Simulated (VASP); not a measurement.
# SnS (Cmcm) in VASP: single point with HSE06

Aim: the single point of SnS with HSE06.

Program: VASP 6.6.1. These are calculated values, not measurements. Logs are shortened: lines on timing, memory, paths and dates and some standing lists are left out, and cuts for length are marked.

### Step 1. The structure

The structure is orthorhombic, space group Cmcm (No. 63). The conventional cell has a = 4.148 Å, b = 11.480 Å, c = 4.177 Å, α = 90.00°, β = 90.00°, γ = 90.00°. Sn (site symmetry m2m) is surrounded by 5 S at 2.63 to 2.96 Å. S (site symmetry m2m) is surrounded by 5 Sn at 2.63 to 2.96 Å.

Measurements of this composition are mostly on another form, of space group No. 62.

### Step 2. Single point, HSE06

Input file POSCAR:

```
SnS
1.0
    2.0740000000     -5.7400000000      0.0000000000
    2.0740000000      5.7400000000      0.0000000000
    0.0000000000      0.0000000000      4.1770000000
Sn S
2 2
Direct
    0.1200000000      0.8800000000      0.7500000000
    0.8800000000      0.1200000000      0.2500000000
    0.3490000000      0.6510000000      0.7500000000
    0.6510000000      0.3490000000      0.2500000000
```

Input file INCAR.step1:

```
SYSTEM = SnS
PREC = Accurate
ENCUT = 520
EDIFF = 1E-5
ISMEAR = 0
SIGMA = 0.02
LREAL = .FALSE.
LASPH = .TRUE.
NELM = 80
ALGO = Normal
ISIF = 2
LWAVE = .TRUE.
LCHARG = .FALSE.
NBANDS = 28
GGA = PE
```

Input file INCAR.step2:

```
SYSTEM = SnS
PREC = Accurate
ENCUT = 520
EDIFF = 1E-6
ISMEAR = 0
SIGMA = 0.02
LREAL = .FALSE.
LASPH = .TRUE.
NELM = 80
ALGO = Normal
ISIF = 2
LWAVE = .FALSE.
LCHARG = .FALSE.
GGA = PE
LHFCALC = .TRUE.
HFSCREEN = 0.2
PRECFOCK = Fast
NBANDS = 28
ISTART = 1
```

Input file KPOINTS:

```
regular mesh
0
G
  4 4 4
  0 0 0
```

Potentials or basis: VASP PAW PBE potentials, release 64 (Sn_d, S).

On the command line:

```console
> cat potpaw_PBE.64/Sn_d/POTCAR potpaw_PBE.64/S/POTCAR > POTCAR
> cp INCAR.step1 INCAR
> mpirun -np 1 vasp_std > vasp.out
> cp INCAR.step2 INCAR
> mpirun -np 1 vasp_std > vasp.out
```

OUTCAR:

```text
SYSTEM = SnS
   PREC = Accurate
   ENCUT = 520
   EDIFF = 1E-6
   ISMEAR = 0
   LREAL = .FALSE.
   LASPH = .TRUE.
   NELM = 80
   ISIF = 2
   GGA = PE
   LHFCALC = .TRUE.
   HFSCREEN = 0.2
   PRECFOCK = Fast
   ISTART = 1

 ion  position               nearest neighbor table
   1  0.120  0.880  0.750-   3 2.63   4 2.96   4 2.96   4 2.96   4 2.96   2 3.46   2 3.46
   2  0.880  0.120  0.250-   4 2.63   3 2.96   3 2.96   3 2.96   3 2.96   1 3.46   1 3.46
   3  0.349  0.651  0.750-   1 2.63   2 2.96   2 2.96   2 2.96   2 2.96
   4  0.651  0.349  0.250-   2 2.63   1 2.96   1 2.96   1 2.96   1 2.96

  LATTYP: Found a base centered orthorhombic cell.
 ALAT       =     4.1480000000
 B/A-ratio  =     2.7675988428
 C/A-ratio  =     1.0069913211

  Lattice vectors:

 A1 = (   2.0740000000,  -5.7400000000,   0.0000000000)
 A2 = (   2.0740000000,   5.7400000000,   0.0000000000)
 A3 = (   0.0000000000,   0.0000000000,   4.1770000000)

Analysis of symmetry for initial positions (statically):
=====================================================================
 Subroutine PRICEL returns:
 Original cell was already a primitive cell.

 Routine SETGRP: Setting up the symmetry group for a
 base centered orthorhombic supercell.

 Subroutine GETGRP returns: Found  8 space group operations
 (whereof  4 operations were pure point group operations)
 out of a pool of  8 trial point group operations.

The static configuration has the point symmetry C_2h.
 The point group associated with its full space group is D_2h.

Analysis of symmetry for dynamics (positions and initial velocities):
=====================================================================
 Subroutine PRICEL returns:
 Original cell was already a primitive cell.

 Routine SETGRP: Setting up the symmetry group for a
 base centered orthorhombic supercell.

 Subroutine GETGRP returns: Found  8 space group operations
 (whereof  4 operations were pure point group operations)
 out of a pool of  8 trial point group operations.

The dynamic configuration has the point symmetry C_2h.
 The point group associated with its full space group is D_2h.

 Subroutine INISYM returns: Found  8 space group operations
 (whereof  4 operations are pure point group operations),
 and found     1 'primitive' translations

----------------------------------------------------------------------------------------

                                     Primitive cell

  volume of cell :      99.4524

  direct lattice vectors                    reciprocal lattice vectors
     2.074000000 -5.740000000  0.000000000     0.241080039 -0.087108014  0.000000000
     2.074000000  5.740000000  0.000000000     0.241080039  0.087108014  0.000000000
     0.000000000  0.000000000  4.177000000     0.000000000  0.000000000  0.239406272

  length of vectors
     6.103202110  6.103202110  4.177000000     0.256334530  0.256334530  0.239406272

  position of ions in fractional coordinates (direct lattice)
     0.120000000  0.880000000  0.750000000
     0.880000000  0.120000000  0.250000000
     0.349000000  0.651000000  0.750000000
     0.651000000  0.349000000  0.250000000

  ion indices of the primitive-cell ions
   primitive index   ion index
                 1           1
                 2           2
                 3           3
                 4           4

----------------------------------------------------------------------------------------

 KPOINTS: regular mesh

Automatic generation of k-mesh.
 Grid dimensions read from file:
 generate k-points for:    4    4    4

 Generating k-lattice:

  Cartesian coordinates                     Fractional coordinates (reciprocal lattice)
     0.060270010 -0.021777003  0.000000000     0.250000000  0.000000000  0.000000000
     0.060270010  0.021777003  0.000000000     0.000000000  0.250000000  0.000000000
     0.000000000  0.000000000  0.059851568     0.000000000  0.000000000  0.250000000

  Length of vectors
     0.064083632  0.064083632  0.059851568

  Shift w.r.t. Gamma in fractional coordinates (k-lattice)
     0.000000000  0.000000000  0.000000000

 Subroutine IBZKPT returns following result:
 ===========================================

 Found     21 irreducible k-points:

 Following reciprocal coordinates:
            Coordinates               Weight
  0.000000  0.000000  0.000000      1.000000
  0.250000  0.000000  0.000000      4.000000
  0.500000  0.000000  0.000000      2.000000
  0.250000  0.250000  0.000000      2.000000
  0.500000  0.250000  0.000000      4.000000
 -0.250000  0.250000  0.000000      2.000000
[... 13 lines left out ...]
 -0.250000  0.250000  0.500000      2.000000
  0.500000  0.500000  0.500000      1.000000
   k-points           NKPTS =     21   k-points in BZ     NKDIM =     64   number of bands    NBANDS=     28
   number of dos      NEDOS =    301   number of ions     NIONS =      4
   total plane-waves  NPLWV =  73728
   dimension x,y,z NGX =    48 NGY =   48 NGZ =   32
   dimension x,y,z NGXF=    96 NGYF=   96 NGZF=   64
   ions per type =               2   2
   NGX,Y,Z   is equivalent  to a cutoff of  13.07, 13.07, 12.74 a.u.
   NGXF,Y,Z  is equivalent  to a cutoff of  26.15, 26.15, 25.47 a.u.
 SYSTEM =  SnS
   PREC   = accura    normal or accurate (medium, high low for compatibility)
   ISTART =      1    job   : 0-new  1-cont  2-samecut
   ICHARG =      0    charge: 1-file 2-atom 10-const
   ISPIN  =      1    spin polarized calculation?
   LNONCOLLINEAR =      F non collinear calculations
   LSORBIT =      F    spin-orbit coupling
   LASPH  =      T    aspherical Exc in radial PAW
   ENCUT  =  520.0 eV  38.22 Ry    6.18 a.u.  11.35 11.35  7.77*2*pi/ulx,y,z
   NELM   =     80;   NELMIN=  2; NELMDL=  0     # of ELM steps
   EDIFF  = 0.1E-05   stopping-criterion for ELM
   LREAL  =      F    real-space projection
   EDIFFG = 0.1E-04   stopping-criterion for IOM
   NSW    =      0    number of steps for IOM
   IBRION =     -1    ionic relax: 0-MD 1-quasi-New 2-CG
   NFREE  =      0    steps in history (QN), initial steepest desc. (CG)
   ISIF   =      2    stress and relaxation
   ISYM   =      3    0-nonsym 1-usesym 2-fastsym
   POTIM  = 0.5000    time-step for ionic-motion
   TEBEG  =    0.0;   TEEND  =   0.0 temperature during run
   PSTRESS=    0.0 pullay stress
   NELECT =      40.0000    total number of electrons
   NUPDOWN=      -1.0000    fix difference up-down
   EMIN   =  10.00;   EMAX   =-10.00  energy-range for DOS
   EFERMI =   0.00;   METHOD = LEGACY
   ISMEAR =     0;   SIGMA  =   0.02  broadening in eV -4-tet -1-fermi 0-gaus
   EFERMI_NEDOS =   21; number of points for ismear=-14 and -15
   IALGO  =     38    algorithm
   IMIX   =      1    mixing-type and parameters
     AMIX     =   0.40;   BMIX     =  1.00
     AMIX_MAG =   1.60;   BMIX_MAG =  1.00
  volume/ion in A,a.u.               =      24.86       167.78
  Fermi-wavevector in a.u.,A,eV,Ry     =   1.208435  2.283610 19.868778  1.460314
  Thomas-Fermi vector in A             =   2.344042
   LORBIT       =      0    0 simple, 1 ext, 2 COOP (PROOUT), +10 PAW based schemes
   GGA     = PE    functional components
   LHFCALC =     T    Hartree Fock is set to
   PRECFOCK=fast      Normal, Fast or Accurate (Low or Medium for compatibility)
   ENCUT4O =  -1.0   cutoff for four orbital integrals eV
   NKREDX  =     1    reduce k-point grid by
   NKREDY  =     1    reduce k-point grid by
   NKREDZ  =     1    reduce k-point grid by
   AEXX    =    0.2500 exact exchange contribution
   HFSCREEN=    0.2000 screening length (either q_TF or 0.3 A-1)
   HFSCREENC=   0.2000 screening length for correlation (either q_TF or 0.3 A-1)
   ENCUTFOCK=  -1.0 apply spherical cutoff to Coloumb kernel
   IVDW    =     0    specifies the selected vdW correction
   LEPSILON=     F    determine dielectric tensor
   LRPA    =     F    only Hartree local field effects (RPA)
 non-spin polarized calculation
 Gauss-broadening in eV      SIGMA  =   0.02
  energy-cutoff  :      520.00
  volume of cell :       99.45
 maximum number of plane-waves:      2698
 NGX is ok and might be reduce to    48
  NGX = 28; NGY = 28; NGZ = 18

 number of electron      39.9999999 magnetization

 Free energy of the ion-electron system (eV)
  ---------------------------------------------------
  ext. energy  EPLUGINS =         0.00000000
  ---------------------------------------------------
  free energy    TOTEN  =       -21.08416968 eV

  energy without entropy =      -21.08416968  energy(sigma->0) =      -21.08416968

 E-fermi :   5.5561     XC(G=0):  -8.0968

 val. band max:        5.3916667767   @ k =   0.5000   0.0000   0.0000
 cond. band min:       6.6305552315   @ k =   0.5000   0.5000   0.0000
 fundamental gap:      1.2388884548
 Fermi energy:         5.5560781125

 k-point     1 :       0.0000    0.0000    0.0000
  band No.  band energies     occupation
      1     -17.9895      2.00000
      2     -17.9876      2.00000
      3     -17.9742      2.00000
      4     -17.9685      2.00000
      5     -17.9487      2.00000
      6     -17.9333      2.00000
[... 20 lines left out ...]
     27      12.2004      0.00000
     28      12.6523      0.00000

 k-point     2 :       0.2500    0.0000    0.0000
  band No.  band energies     occupation
      1     -17.9833      2.00000
      2     -17.9819      2.00000
      3     -17.9810      2.00000
      4     -17.9725      2.00000
      5     -17.9448      2.00000
      6     -17.9240      2.00000
[... 20 lines left out ...]
     27      12.7091      0.00000
     28      13.5191      0.00000

 k-point     3 :       0.5000    0.0000    0.0000
  band No.  band energies     occupation
      1     -17.9871      2.00000
      2     -17.9769      2.00000
      3     -17.9768      2.00000
      4     -17.9766      2.00000
      5     -17.9409      2.00000
      6     -17.9207      2.00000
[... 523 lines left out ...]
      3     -17.9782      2.00000
      4     -17.9782      2.00000
      5     -17.9323      2.00000
      6     -17.9323      2.00000
[... 20 lines left out ...]
     27      15.2341      0.00000
     28      15.2341      0.00000

 k-point    21 :       0.5000    0.5000    0.5000
  band No.  band energies     occupation
      1     -17.9810      2.00000
      2     -17.9810      2.00000
      3     -17.9778      2.00000
      4     -17.9778      2.00000
      5     -17.9370      2.00000
      6     -17.9370      2.00000
[... 20 lines left out ...]
     27      14.2182      0.00000
     28      14.2182      0.00000

------------------------ aborting loop because EDIFF is reached ----------------------------------------

  FORCE on cell =-STRESS in cart. coord.  units (eV):
  Direction    XX          YY          ZZ          XY          YZ          ZX
  --------------------------------------------------------------------------------------
  -------------------------------------------------------------------------------------
  Total       -2.1306356     -1.5539472     -2.0838226      0.0000000      0.0000000      0.0000000
  in kB      -34.3245342    -25.0340855    -33.5703770      0.0000000      0.0000000      0.0000000
  external PRESSURE =     -30.9763322 kB  Pullay stress =       0.0000000 kB

 VOLUME and BASIS-vectors are now :
 -----------------------------------------------------------------------------
  energy-cutoff  :      520.00
  volume of cell :       99.45
      direct lattice vectors                 reciprocal lattice vectors
     2.074000000 -5.740000000  0.000000000     0.241080039 -0.087108014  0.000000000
     2.074000000  5.740000000  0.000000000     0.241080039  0.087108014  0.000000000
     0.000000000  0.000000000  4.177000000     0.000000000  0.000000000  0.239406272

 POSITION                                       TOTAL-FORCE (eV/Angst)
 -----------------------------------------------------------------------------------
      2.07400      4.36240      3.13275         0.000000     -0.708240      0.000000
      2.07400     -4.36240      1.04425         0.000000      0.708240     -0.000000
      2.07400      1.73348      3.13275         0.000000      0.246717      0.000000
      2.07400     -1.73348      1.04425         0.000000     -0.246717      0.000000
 -----------------------------------------------------------------------------------
    total drift:                               -0.000001      0.000001     -0.000002

  FREE ENERGIE OF THE ION-ELECTRON SYSTEM (eV)
  ---------------------------------------------------
  free  energy   TOTEN  =       -21.0841696811 eV

  energy  without entropy=      -21.0841696811  energy(sigma->0) =      -21.08416968
```

Wall time 64 min (1 thread of AMD EPYC 9R14 (Zen 4), shared host); peak memory 0.37 GiB.

What came out:

| Quantity | Value |
| --- | --- |
| Free energy | -21.0842 eV |
| Pressure | -3.1 GPa |
| Largest force | 0.708 eV/Å |
| Band gap on the k mesh | 1.24 eV, indirect (least direct gap 1.81 eV) |

Forces on the atoms (eV/Å):
```
Sn   0.000 -0.708  0.000
Sn   0.000  0.708  0.000
S    0.000  0.247  0.000
S    0.000 -0.247  0.000
```

Levels at points of the mesh, in eV from the valence-band top:
```csv
k point,band 18,band 19,band 20,band 21,band 22,band 23
"(0.00, 0.00, 0.00)",-2.42,-1.91,-0.53,4.56,4.80,4.91
"(0.50, 0.00, 0.00)",-1.97,-0.77,0.00,2.08,2.13,2.18
"(0.50, 0.50, 0.00)",-2.02,-1.89,-0.66,1.24,4.20,4.70
"(0.00, 0.00, 0.50)",-2.03,-0.33,-0.33,1.87,1.87,2.72
"(0.50, 0.00, 0.50)",-4.04,-1.87,-1.87,3.33,3.33,5.40
"(0.50, 0.50, 0.50)",-1.93,-0.96,-0.96,2.55,2.55,3.31
```

Caveat: the PAW data sets were made with another functional, which shifts forces and pressure a little; spin-orbit coupling is left out, which moves the levels of the heavy elements; the cell was measured hot, at 905 K.
